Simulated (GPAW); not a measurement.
# SiO2 (P3_121) in GPAW: further runs, part 2 of 2

GPAW 26.7.0. The steps go on from the part before.

### Step 3. Equation of state, LDA

The input, run.py:

```python
from ase import Atoms
from ase.eos import EquationOfState
from ase.io import Trajectory
from ase.units import GPa
from gpaw import GPAW, PW

atoms = Atoms(['Si', 'Si', 'Si', 'O', 'O', 'O', 'O', 'O', 'O'],
              cell=[[4.9149661767, 0.0, 0.0],
                    [-2.4574830884, 4.2564855678, 0.0],
                    [0.0, 0.0, 5.43130114]],
              scaled_positions=[[0.46891141, 0.0, 0.3333333333],
                                [0.0, 0.46891141, 0.6666666667],
                                [0.53108859, 0.53108859, 0.0],
                                [0.85582882, 0.58660571, 0.8817756867],
                                [0.73077689, 0.14417118, 0.5484423533],
                                [0.41339429, 0.26922311, 0.21510902],
                                [0.14417118, 0.73077689, 0.4515576467],
                                [0.58660571, 0.85582882, 0.1182243133],
                                [0.26922311, 0.41339429, 0.78489098]],
              pbc=True)

traj = Trajectory('eos.traj', 'w')
volumes, energies = [], []
for x in [0.94, 0.96, 0.98, 1.0, 1.02, 1.04, 1.06]:
    a = atoms.copy()
    a.set_cell(atoms.cell * x**(1 / 3), scale_atoms=True)
    calc = GPAW(mode=PW(800),
                xc='LDA',
                kpts={'size': (4, 4, 4), 'gamma': True},
                occupations={'name': 'fermi-dirac', 'width': 0.05},
                nbands=43,
                convergence={'density': 1e-05, 'energy': 1e-05},
                maxiter=150,
                txt=f'eos-{x:.2f}.txt')
    a.calc = calc
    energies.append(a.get_potential_energy(force_consistent=True))
    volumes.append(a.get_volume())
    p = -a.get_stress()[:3].mean() / GPa
    calc.write(f'eos-{x:.2f}.gpw')
    traj.write(a)
    print(f'{x:.2f} {volumes[-1]:10.4f} A^3 {energies[-1]:14.6f} eV {p:9.3f} GPa', flush=True)

v0, e0, B = EquationOfState(volumes, energies, eos='birchmurnaghan').fit()
print(f'V0 = {v0:.4f} A^3, E0 = {e0:.6f} eV, B0 = {B / GPa:.2f} GPa')
```

Potentials or basis: the program's PAW data sets (release 1.2.1) made for this functional, pw.

Started as:

```bash
$ OMP_NUM_THREADS=1 python run.py
```

Standard output:

```text
__  _  _
 | _ |_)|_||  |
 |__||  | ||/\| - 26.7.0

Input parameters:
  mode=PW(ecut=800.0),
  convergence={'density': 1e-05, 'energy': 1e-05},
  kpts=MonkhorstPack(size=(4, 4, 4), gamma=True),
  maxiter=150,
  nbands=43,
  occupations=Occupations(name='fermi-dirac', width=0.05),
  xc=XC(name='LDA')

Diagonalizing LCAO Hamiltonian
Converting LCAO to pw mode

                  O
        Si  O
         O
                  O
              O
              OSi
              Si

Atoms  # Å, Bohr magnetons
|   | symbol |         x |        y |        z |    initial magnetic moments |
|---|--------|-----------|----------|----------|-----------------------------|
| 0 |     Si |  2.257636 | 0.000000 | 1.773476 | ( 0.0000,  0.0000,  0.0000) |
| 1 |     Si | -1.128818 | 1.955170 | 3.546951 | ( 0.0000,  0.0000,  0.0000) |
| 2 |     Si |  1.278498 | 2.214424 | 0.000000 | ( 0.0000,  0.0000,  0.0000) |
| 3 |      O |  2.708356 | 2.445908 | 4.691423 | ( 0.0000,  0.0000,  0.0000) |
| 4 |      O |  3.171357 | 0.601135 | 2.917948 | ( 0.0000,  0.0000,  0.0000) |
| 5 |      O |  1.342236 | 1.122551 | 1.144472 | ( 0.0000,  0.0000,  0.0000) |
| 6 |      O | -1.065080 | 3.047043 | 2.402480 | ( 0.0000,  0.0000,  0.0000) |
| 7 |      O |  0.764040 | 3.568459 | 0.629004 | ( 0.0000,  0.0000,  0.0000) |
| 8 |      O |  0.301040 | 1.723686 | 4.175955 | ( 0.0000,  0.0000,  0.0000) |

Unit cell  # Å
| periodic |         x |        y |        z |  lengths |     angles |
|----------|-----------|----------|----------|----------|------------|
|      yes |  4.814633 | 0.000000 | 0.000000 | 4.814633 |  90.000000 |
|      yes | -2.407316 | 4.169594 | 0.000000 | 4.814633 |  90.000000 |
|      yes |  0.000000 | 0.000000 | 5.320427 | 5.320427 | 120.000000 |

Number of symmetries: 2
Symmetry operations  # r_c * U_cc + t_c -> r_c
|   | kind |            matrix            |
|---|------|------------------------------|
| 0 |  E   |  1, 0, 0,  0, 1, 0,  0, 0, 1 |
| 1 |  C2  |  0, 1, 0,  1, 0, 0,  0, 0,-1 |

BZ-sampling:
  Number of BZ points: 64
  Number of IBZ points: 24

  Monkhorst-Pack size: [4, 4, 4]
  Monkhorst-Pack shift: [0.125, 0.125, 0.125]

K-points  # in reciprocal-cell coordinates
|     |                                coordinates |     weight |
|-----|--------------------------------------------|------------|
|   0 | (  0.00000000,   0.00000000,   0.00000000) | 0.01562500 |
|   1 | (  0.00000000,   0.00000000,   0.25000000) | 0.03125000 |
|   2 | (  0.00000000,   0.00000000,   0.50000000) | 0.01562500 |
|   3 | (  0.25000000,  -0.25000000,  -0.25000000) | 0.03125000 |
|   4 | (  0.25000000,  -0.25000000,   0.00000000) | 0.03125000 |
|   5 | (  0.25000000,  -0.25000000,   0.25000000) | 0.03125000 |
|   6 | (  0.25000000,  -0.25000000,   0.50000000) | 0.03125000 |
|   7 | (  0.25000000,   0.00000000,  -0.25000000) | 0.06250000 |
|   8 | (  0.25000000,   0.00000000,   0.00000000) | 0.06250000 |
|   9 | (  0.25000000,   0.00000000,   0.25000000) | 0.06250000 |
| ... |                                            |            |
|  23 | (  0.50000000,   0.50000000,   0.50000000) | 0.01562500 |

Plane wave coefficients: 5502
Cutoff: 800.0 eV

Spin-components: 1 (collinear spins)
Bands:           43
Projectors:      45
Spin-degeneracy: 2
Datatype:        complex128

Parallelization:
  kpt:    1
  domain: 1
  band:   1

Density:
  Valence electrons: 48.0
  Components: 1
  Grid points: [32 32 35]
  Charge: 0.0  # |e|

Potential:
  Grid points: [32 32 35]

species:
  Si:
    name:    Silicon
    Z:       14.0
    valence: 4
    core:    10
    charge:  0.0  # [|e|]
    compensation charges:
      type: gauss
      rc: 0.33  # [Å]
      lmax: 2
    cutoffs:
      filter: 1.86  # [Å]
      core: 2.06  # [Å]
    projectors
    | kind |    occ | energy [eV] | rcut [Å] |
    |------|--------|-------------|----------|
    |   3s |  2.000 |     -10.878 |    1.058 |
    |   3p |  2.000 |      -4.162 |    1.058 |
    |    s |        |      16.334 |    1.058 |
    |    p |        |      23.049 |    1.058 |
    |    d |        |       0.000 |    1.058 |

    Using partial waves for Si as LCAO basis

  O:
    name:    Oxygen
    Z:       8.0
    valence: 6
    core:    2
    charge:  0.0  # [|e|]
    compensation charges:
      type: gauss
      rc: 0.21  # [Å]
      lmax: 2
    cutoffs:
      filter: 1.17  # [Å]
      core: 0.83  # [Å]
    projectors
    | kind |    occ | energy [eV] | rcut [Å] |
    |------|--------|-------------|----------|
    |   2s |  2.000 |     -23.752 |    0.688 |
    |   2p |  4.000 |      -9.195 |    0.598 |
    |    s |        |       3.459 |    0.688 |
    |    p |        |      18.016 |    0.598 |
    |    d |        |       0.000 |    0.619 |

    Using partial waves for O as LCAO basis

Reference energy: -35743.587959  # eV

eigensolver:
  PPCG
  Converge bands: occupied
  niter=2

density mixing:
  MSR1-Mixer
  Pratt-step length: 0.05
  Maximum mixing coefficient: 0.75
  Old densities: 10
  SVD Regularization: 0.005
  Good broyden scale: 1.0
  Trust region scale: 1.0
  Backstep threshold: 4.0
  History deletion threshold: 6.0
  Fourier metric: weight=20.0, sigma=0.015

occupation numbers:
  Fermi-Dirac:
    width: 0.0500  # eV

poisson solver:
  ecut: 6400.0  # eV

xc functional:
  name: None

convergence criteria:
- Maximum integral of absolute [dens]ity change: 1e-05 electrons / valence electron
- Maximum [total energy] change in last 3 cyles: 1e-05 eV / valence electron
- Maximum integral of absolute [eigenst]ate change: 4e-08 eV^2 / valence electron
maximum number of iterations: 150

SCF iterations
|iter     | |      energy | eigst |  dens |
|---------|-|-------------|-------|-------|
|iter:   1| |  -87.057175 | +0.68 |       |
|iter:   2| |  -85.219612 | -1.37 | -0.69 |
|iter:   3| |  -78.246290 | -0.66 | -0.74 |
|iter:   4| |  -78.267337 | -2.78 | -1.40 |
|iter:   5| |  -78.282367 | -3.50 | -1.72 |
|iter:   6| |  -78.282587 | -5.06 | -2.85 |
|iter:   7| |  -78.282578c| -5.61 | -3.32 |
|iter:   8| |  -78.282577c| -6.61 | -3.67 |
|iter:   9| |  -78.282577c| -8.17c| -4.35 |
|iter:  10| |  -78.282577c| -8.49c| -5.14c|

Converged in 10 steps
Energy contributions relative to reference atoms: (reference = -35743.587959)

Energy contributions:
  Kinetic:         123.527554
  Coulomb:        -110.932847
  Zero:              1.129948
  External:          0.000000
  Xc:              -92.007232
  Entropy:          -0.000000
  Spinorbit:         0.000000
  ----------------------------
  Free energy:     -78.282577
  Extrapolated:    -78.282577

dipole moment: (-5.131766, -8.888479, -11.341750)  # |e|*Ang

Fermi level: 3.128
Eigenvalues  # (at kpt = [0.000, 0.000, 0.000])
| band index |      eig [eV] | occ [0-2] |
|------------|---------------|-----------|
|          0 |       -17.981 |     2.000 |
|        ... |               |           |
|         16 |        -0.072 |     2.000 |
|         17 |        -0.072 |     2.000 |
|         18 |        -0.039 |     2.000 |
|         19 |         0.427 |     2.000 |
|         20 |         0.427 |     2.000 |
|         21 |         0.800 |     2.000 |
[... 8 lines left out ...]
|         30 |        13.381 |     0.000 |
|         31 |        14.051 |     0.000 |
|        ... |               |           |
|         42 |        18.380 |     0.000 |

Gap: 6.184 eV
Transition (v -> c):
  (s=0, k=11, n=23, [0.25, 0.25, 0.00]) -> (s=0, k=0, n=24, [0.00, 0.00, 0.00])
Direct/indirect transitions are different
Direct gap: 6.509 eV
Transition at: (s=0, k=0, n=23, [0.00, 0.00, 0.00])

Stress tensor  # eV/Ang^3
|         x |         y |         z |
|-----------|-----------|-----------|
| -0.101892 | -0.000001 | -0.000000 |
| -0.000001 | -0.101892 |  0.000000 |
| -0.000000 |  0.000000 | -0.102482 |

# Writing to eos-0.94.gpw (mode='')
```

What came out:

| Property | Result |
| --- | --- |
| Equilibrium volume | 12.75 Å³/atom |
| Bulk modulus at fixed shape and positions | 199 GPa |
| Pressure derivative of the bulk modulus | 4.1 |

Energy against volume, from the lowest point:
```csv
volume (Å³/atom),energy (meV/atom)
11.868,41.90
12.120,20.18
12.373,6.48
12.625,0.00
12.878,0.09
13.130,6.07
13.383,17.39
```

Caveat: the k mesh is coarse (spacing up to 0.37 Å⁻¹), so the values aren't converged; the cell was scaled at fixed shape and fractional positions, which overstates the stiffness of a crystal with free parameters, most of all of layers and chains.
